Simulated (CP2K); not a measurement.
# Fe (Im-3m) in CP2K: a series of runs

One crystal, Fe, is run at these levels: PBEsol, LDA; tasks: band structure.

Everything below comes from runs of CP2K 2026.2. Logs are shortened: lines on timing, memory, paths and dates and some standing lists are left out, and cuts for length are marked.

## (1) Starting point

It takes space group Im-3m (No. 229, cubic). The conventional cell has a = 2.886 Å, b = 2.886 Å, c = 2.886 Å, α = 90.00°, β = 90.00°, γ = 90.00°. Fe (site symmetry m-3m) is surrounded by 8 Fe at 2.50 Å.

## (2) Band structure, PBEsol, collinear spin, ferromagnetic start

The input, fe_bands.inp:

```
&GLOBAL
  PROJECT fe_bands
  RUN_TYPE ENERGY_FORCE
  PRINT_LEVEL LOW
&END GLOBAL
&FORCE_EVAL
  METHOD QS
  STRESS_TENSOR ANALYTICAL
  &DFT
    BASIS_SET_FILE_NAME BASIS_MOLOPT_UZH
    POTENTIAL_FILE_NAME POTENTIAL_UZH
    UKS T
    MULTIPLICITY 5
    &MGRID
      CUTOFF 500
      REL_CUTOFF 60
      NGRIDS 5
    &END MGRID
    &QS
      METHOD GPW
      EPS_DEFAULT 1.0E-9
    &END QS
    &KPOINTS
      SCHEME MONKHORST-PACK 13 13 13
      GAMMA_CENTERED T
      SYMMETRY T
      SYMMETRY_BACKEND SPGLIB
    &END KPOINTS
    &SCF
      SCF_GUESS ATOMIC
      EPS_SCF 1.0E-6
      MAX_SCF 150
      ADDED_MOS 11 15
      CHOLESKY OFF
      EPS_EIGVAL 1.0E-7
      &DIAGONALIZATION ON
        ALGORITHM STANDARD
      &END DIAGONALIZATION
      &MIXING ON
        METHOD PULAY_MIXING
        ALPHA 0.4
        BETA 1.5
        NBUFFER 6
      &END MIXING
      &SMEAR ON
        METHOD FERMI_DIRAC
        ELECTRONIC_TEMPERATURE [K] 580.226
      &END SMEAR
    &END SCF
    &XC
      &XC_FUNCTIONAL
        &PBE
          PARAMETRIZATION PBESOL
        &END PBE
      &END XC_FUNCTIONAL
    &END XC
    &PRINT
      &KPOINTS ON
      &END KPOINTS
      &MULLIKEN ON
      &END MULLIKEN
      &MO ON
        ENERGIES T
        OCCUPATION_NUMBERS T
        &EACH
          QS_SCF 0
        &END EACH
        ADD_LAST NUMERIC
      &END MO
      &LOWDIN ON
      &END LOWDIN
      &HIRSHFELD ON
        SHAPE_FUNCTION DENSITY
      &END HIRSHFELD
      &BAND_STRUCTURE
        FILE_NAME bands.bs
        ADDED_MOS 4
        &KPOINT_SET
          UNITS B_VECTOR
          NPOINTS 6
          SPECIAL_POINT GAMMA 0.00000000 0.00000000 0.00000000
          SPECIAL_POINT H 0.50000000 -0.50000000 0.50000000
          SPECIAL_POINT N 0.00000000 0.00000000 0.50000000
          SPECIAL_POINT GAMMA 0.00000000 0.00000000 0.00000000
          SPECIAL_POINT P 0.25000000 0.25000000 0.25000000
          SPECIAL_POINT H 0.50000000 -0.50000000 0.50000000
        &END KPOINT_SET
        &KPOINT_SET
          UNITS B_VECTOR
          NPOINTS 6
          SPECIAL_POINT P 0.25000000 0.25000000 0.25000000
          SPECIAL_POINT N 0.00000000 0.00000000 0.50000000
        &END KPOINT_SET
      &END BAND_STRUCTURE
    &END PRINT
  &END DFT
  &SUBSYS
    &CELL
      A 2.4993493153 0.0000000000 0.0000000000
      B -0.8331164384 2.3564091326 0.0000000000
      C -0.8331164384 -1.1782045663 2.0407101705
      PERIODIC XYZ
    &END CELL
    &COORD
      SCALED
      Fe  0.0000000000 0.0000000000 0.0000000000
    &END COORD
    &KIND Fe
      BASIS_SET TZVP-MOLOPT-PBE-GTH-q16
      POTENTIAL GTH-PBE-q16
      MAGNETIZATION 3.0
    &END KIND
    &PRINT
      &ATOMIC_COORDINATES ON
      &END ATOMIC_COORDINATES
      &CELL ON
      &END CELL
    &END PRINT
  &END SUBSYS
  &PRINT
    &FORCES ON
    &END FORCES
    &STRESS_TENSOR ON
    &END STRESS_TENSOR
  &END PRINT
&END FORCE_EVAL
```

Potentials or basis: POTENTIAL_UZH Fe GTH-PBE-q16; TZVP-MOLOPT-PBE-GTH basis.

Run with:

```
$ OMP_NUM_THREADS=1 cp2k.psmp -i fe_bands.inp -o fe_bands.out
```

fe_bands.out:

```text

 CP2K| version string:                                       CP2K version 2026.2
 CP2K| Input file name                                              fe_bands.inp

 GLOBAL| Force Environment number                                              1
 GLOBAL| Basis set file name                                    BASIS_MOLOPT_UZH
 GLOBAL| Potential file name                                       POTENTIAL_UZH
 GLOBAL| MM Potential file name                                     MM_POTENTIAL
 GLOBAL| Coordinate file name                                      __STD_INPUT__
 GLOBAL| Method name                                                        CP2K
 GLOBAL| Project name                                                   fe_bands
 GLOBAL| Run type                                                   ENERGY_FORCE
 GLOBAL| FFT library                                                       FFTW3
[... 6 lines left out ...]
 GLOBAL| Total number of message passing processes                             1
 GLOBAL| Number of threads for this process                                    1
 GLOBAL| CPU model name                          Intel(R) Xeon(R) Platinum 8488C

 CELL| Volume [angstrom^3]:                                            12.018741
 CELL| Vector a [angstrom]:       2.499     0.000     0.000   |a| =     2.499349
 CELL| Vector b [angstrom]:      -0.833     2.356     0.000   |b| =     2.499349
 CELL| Vector c [angstrom]:      -0.833    -1.178     2.041   |c| =     2.499349
 CELL| Angle (b,c), alpha [degree]:                                   109.471221
 CELL| Angle (a,c), beta  [degree]:                                   109.471221
 CELL| Angle (a,b), gamma [degree]:                                   109.471221
 CELL| Numerically orthorhombic:                                              NO
 CELL| Periodicity                                                           XYZ

 CELL_REF| Volume [angstrom^3]:                                        12.018741
 CELL_REF| Vector a [angstrom     2.499     0.000     0.000   |a| =     2.499349
 CELL_REF| Vector b [angstrom    -0.833     2.356     0.000   |b| =     2.499349
 CELL_REF| Vector c [angstrom    -0.833    -1.178     2.041   |c| =     2.499349
 CELL_REF| Angle (b,c), alpha [degree]:                               109.471221
 CELL_REF| Angle (a,c), beta  [degree]:                               109.471221
 CELL_REF| Angle (a,b), gamma [degree]:                               109.471221
 CELL_REF| Numerically orthorhombic:                                          NO
 CELL_REF| Periodicity                                                       XYZ
[... 9 lines left out ...]
 TOTAL NUMBERS AND MAXIMUM NUMBERS

  Total number of            - Atomic kinds:                                   1
                             - Atoms:                                          1
                             - Shell sets:                                     1
                             - Shells:                                        11
                             - Primitive Cartesian functions:                  6
                             - Cartesian basis functions:                     41
                             - Spherical basis functions:                     35

  Maximum angular momentum of- Orbital basis functions:                        3
                             - Local part of the GTH pseudopotential:          2
                             - Non-local part of the GTH pseudopotential:      3

 MODULE QUICKSTEP: ATOMIC COORDINATES IN ANGSTROM

   Atom Kind Element         X             Y             Z       Z(eff)     Mass
      1    1 Fe   26      0.000000      0.000000      0.000000  16.0000  55.8450

 SCF PARAMETERS         Density guess:                                    ATOMIC
                        --------------------------------------------------------
                        max_scf:                                             150
                        max_scf_history:                                       0
                        max_diis:                                              4
[... 5 lines left out ...]
                        --------------------------------------------------------
                        level_shift [a.u.]:                             0.000000
                        added MOs                                        11   15
                        --------------------------------------------------------
                        Mixing method:                              PULAY_MIXING
                                                charge density mixing in g-space
                        --------------------------------------------------------
                        Smear method:                                FERMI_DIRAC
                        Electronic temperature [K]:                        580.2
                        Electronic temperature [a.u.]:                  1.84E-03
                        Accuracy threshold:                             1.00E-10
                        --------------------------------------------------------
[... 75 lines left out ...]
 SCF WAVEFUNCTION OPTIMIZATION

  Step     Update method      Time    Convergence         Total energy    Change
  ------------------------------------------------------------------------------
     1 NoMix/Diag. 0.40E+00   14.6     0.91793249      -123.6240151244 -1.24E+02
     2 Pulay/Diag. 0.40E+00   12.0     0.05384752      -124.0016979309 -3.78E-01
     3 Pulay/Diag. 0.40E+00   12.0     0.03583541      -123.4906177508  5.11E-01
     4 Pulay/Diag. 0.40E+00   12.1     0.01858366      -123.4139946227  7.66E-02
     5 Pulay/Diag. 0.40E+00   12.0     0.00503265      -123.4625882234 -4.86E-02
     6 Pulay/Diag. 0.40E+00   11.9     0.00279354      -123.4357399925  2.68E-02
     7 Pulay/Diag. 0.40E+00   12.0     0.00221279      -123.4197103229  1.60E-02
     8 Pulay/Diag. 0.40E+00   12.3     0.00088141      -123.4321642141 -1.25E-02
     9 Pulay/Diag. 0.40E+00   12.1     0.00083146      -123.4264026138  5.76E-03
    10 Pulay/Diag. 0.40E+00   12.2     0.00026749      -123.4298656839 -3.46E-03
    11 Pulay/Diag. 0.40E+00   12.3     0.00006535      -123.4285388925  1.33E-03
    12 Pulay/Diag. 0.40E+00   12.3     0.00004972      -123.4279560471  5.83E-04
    13 Pulay/Diag. 0.40E+00   12.3     0.00003101      -123.4274949294  4.61E-04
    14 Pulay/Diag. 0.40E+00   12.0     0.00001154      -123.4275704552 -7.55E-05
    15 Pulay/Diag. 0.40E+00   12.0     0.00000174      -123.4276381951 -6.77E-05
    16 Pulay/Diag. 0.40E+00   12.1     0.00000107      -123.4276427772 -4.58E-06
    17 Pulay/Diag. 0.40E+00   11.9     0.00000028      -123.4276528126 -1.00E-05

  *** SCF run converged in    17 steps ***

  Electronic density on regular grids:        -15.9999998682        0.0000001318
  Core density on regular grids:               15.9999999962       -0.0000000038
  Total charge density on r-space grids:        0.0000001280
  Total charge density g-space grids:           0.0000001280

  Overlap energy of the core charge distribution:               0.00000000000000
  Self energy of the core charge distribution:               -200.62678238848400
  Core Hamiltonian energy:                                     55.96910773015148
  Hartree energy:                                              34.31862384185143
  Exchange-correlation energy:                                -13.08822792924601
  Electronic entropic energy:                                  -0.00037406690222
  Fermi energy:                                                 0.45985329835253

  Total energy:                                              -123.42765281255502
  Total energy (extrapolated to T->0):                       -123.42746577910391

 MO| ALPHA EIGENVALUES AND OCCUPATION NUMBERS FOR K POINT 1
 MO|
 MO|  Index      Eigenvalue [a.u.]        Eigenvalue [eV]             Occupation
 MO|      1              -2.772229             -75.436191               1.000000
 MO|      2              -1.531597             -41.676861               1.000000
 MO|      3              -1.531597             -41.676861               1.000000
 MO|      4              -1.530569             -41.648891               1.000000
 MO|      5               0.295394               8.038091               1.000000
 MO|      6               0.295394               8.038091               1.000000
[... 366 lines left out ...]
 MO|     20               2.553734              69.490630               0.000000
 MO|     21               2.591494              70.518151               0.000000
 MO| Sum:                                                               6.000000
 MO| E(Fermi):            0.459853 a.u.         12.513245 eV
 MO| Band gap:            0.185291 a.u.          5.042018 eV

 [... the levels of further k-points ...]

  Integrated spin density:                                          2.4860872153
  Integrated absolute spin density:                                 2.6185660051

 !-----------------------------------------------------------------------------!
                     Mulliken Population Analysis

 #  Atom  Element  Kind  Atomic population (alpha,beta) Net charge  Spin moment
       1     Fe       1         9.243044     6.756956    -0.000000     2.486087
 # Total charge and spin        9.243044     6.756956    -0.000000     2.486087

 !-----------------------------------------------------------------------------!

 !-----------------------------------------------------------------------------!
                           Hirshfeld Charges

  #Atom  Element  Kind  Ref Charge     Population       Spin moment  Net charge
      1       Fe     1      16.000    9.243   6.757            2.486     -0.000

  Total Charge                                                           -0.000
 !-----------------------------------------------------------------------------!

 LOWDIN POPULATION ANALYSIS

 #  Atom  Element  Kind  Atomic population (alpha,beta) Net charge  Spin moment
       1     Fe       1         9.243044     6.756956     0.000000     2.486087
 # Total charge and spin        9.243044     6.756956     0.000000     2.486087

 KPOINTS| Band Structure Calculation
 KPOINTS| Number of k-point sets                                               2
 KPOINTS| Number of added MOs/bands                                            4
 KPOINTS| Number of k-points in set    1                                      31
 KPOINTS| In units of b-vector [2pi/Bohr]
 KPOINTS| Special point     1       GAMMA     0.000000     0.000000     0.000000
 KPOINTS| Special point     2           H     0.500000    -0.500000     0.500000
 KPOINTS| Special point     3           N     0.000000     0.000000     0.500000
 KPOINTS| Special point     4       GAMMA     0.000000     0.000000     0.000000
 KPOINTS| Special point     5           P     0.250000     0.250000     0.250000
 KPOINTS| Special point     6           H     0.500000    -0.500000     0.500000
 KPOINTS| Number of k-points in set    2                                       7
 KPOINTS| In units of b-vector [2pi/Bohr]
 KPOINTS| Special point     1           P     0.250000     0.250000     0.250000
 KPOINTS| Special point     2           N     0.000000     0.000000     0.500000

 ENERGY| Total FORCE_EVAL ( QS ) energy [hartree]           -123.427659651331254

 FORCES| Atomic forces [hartree/bohr]
 FORCES|   Atom     x               y               z               |f|
 FORCES|      1  1.45417176E-14  9.73553977E-15 -1.16822737E-14   2.10408604E-14
 FORCES| Sum     1.45417176E-14  9.73553977E-15 -1.16822737E-14
 FORCES| Total atomic force                                       2.10408604E-14

 STRESS| Analytical stress tensor [bar]
 STRESS|                        x                   y                   z
 STRESS|      x       -1.22429718966E+05   3.16269431955E+01   5.57016440972E+01
 STRESS|      y        3.16269431955E+01  -1.22407062045E+05   7.79644524216E+01
 STRESS|      z        5.57016440972E+01   7.79644524216E+01  -1.22316396148E+05
 STRESS| 1/3 Trace                                            -1.22384392387E+05
 STRESS| Determinant                                          -1.83306433814E+15

 STRESS| Eigenvectors and eigenvalues of the analytical stress tensor [bar]
 STRESS|                        1                   2                   3
 STRESS| Eigenvalues  -1.22452579694E+05  -1.22451739411E+05  -1.22248858055E+05
 STRESS|      x           0.838300226006      0.431049414378      0.333839981791
 STRESS|      y           0.248627383775     -0.847180115948      0.469542623390
 STRESS|      z          -0.485218667319      0.310615926035      0.817361970842
```

Wall time 3.8 min (1 thread of Intel Xeon Platinum 8488C (Sapphire Rapids), shared host); peak memory 0.36 GiB.

What came out:

| Property | Result |
| --- | --- |
| Free energy | -3358.6374 eV |
| Pressure | -12.2 GPa |
| Net moment | 2.49 μB per cell |
| Absolute moment | 2.62 μB per cell |
| Site moments | Fe +2.49 μB |

Caveat: the potentials were made for another functional, which shifts forces and pressure; the basis of atomic orbitals isn't converged, which shifts pressures, moduli and gaps.

## (3) Band structure, LDA, collinear spin, ferromagnetic start

Edit fe_bands.inp of step 2 so:

```diff
@@ -10,3 +10,3 @@
     BASIS_SET_FILE_NAME BASIS_MOLOPT_UZH
-    POTENTIAL_FILE_NAME POTENTIAL_UZH
+    POTENTIAL_FILE_NAME GTH_POTENTIALS
     UKS T
@@ -20,3 +20,3 @@
       METHOD GPW
-      EPS_DEFAULT 1.0E-9
+      EPS_DEFAULT 1.0E-10
     &END QS
@@ -46,3 +46,3 @@
         METHOD FERMI_DIRAC
-        ELECTRONIC_TEMPERATURE [K] 580.226
+        ELECTRONIC_TEMPERATURE [K] 300.557
       &END SMEAR
@@ -51,5 +51,6 @@
       &XC_FUNCTIONAL
-        &PBE
-          PARAMETRIZATION PBESOL
-        &END PBE
+        &LDA_X
+        &END LDA_X
+        &LDA_C_PW
+        &END LDA_C_PW
       &END XC_FUNCTIONAL
@@ -69,7 +70,2 @@
       &END MO
-      &LOWDIN ON
-      &END LOWDIN
-      &HIRSHFELD ON
-        SHAPE_FUNCTION DENSITY
-      &END HIRSHFELD
       &BAND_STRUCTURE
@@ -79,3 +75,3 @@
           UNITS B_VECTOR
-          NPOINTS 6
+          NPOINTS 8
           SPECIAL_POINT GAMMA 0.00000000 0.00000000 0.00000000
@@ -89,3 +85,3 @@
           UNITS B_VECTOR
-          NPOINTS 6
+          NPOINTS 8
           SPECIAL_POINT P 0.25000000 0.25000000 0.25000000
@@ -109,3 +105,3 @@
       BASIS_SET TZVP-MOLOPT-PBE-GTH-q16
-      POTENTIAL GTH-PBE-q16
+      POTENTIAL GTH-PADE-q16
       MAGNETIZATION 3.0
```

Potentials or basis: GTH_POTENTIALS Fe GTH-PADE-q16; TZVP-MOLOPT-PBE-GTH basis.

Run with:

```
$ OMP_NUM_THREADS=1 cp2k.psmp -i fe_bands.inp -o fe_bands.out
```

Run time: 5.7 min. Hardware: 1 thread of Intel Xeon Platinum 8488C (Sapphire Rapids), shared host; peak memory 0.38 GiB.

It converged, with:

```
Free energy     : -3361.5298 eV
Pressure        : -18.8 GPa
Net moment      : 2.52 μB per cell
Absolute moment : 2.61 μB per cell
Site moments    : Fe +2.52 μB
```

Caveat: the basis of atomic orbitals isn't converged, which shifts pressures, moduli and gaps.
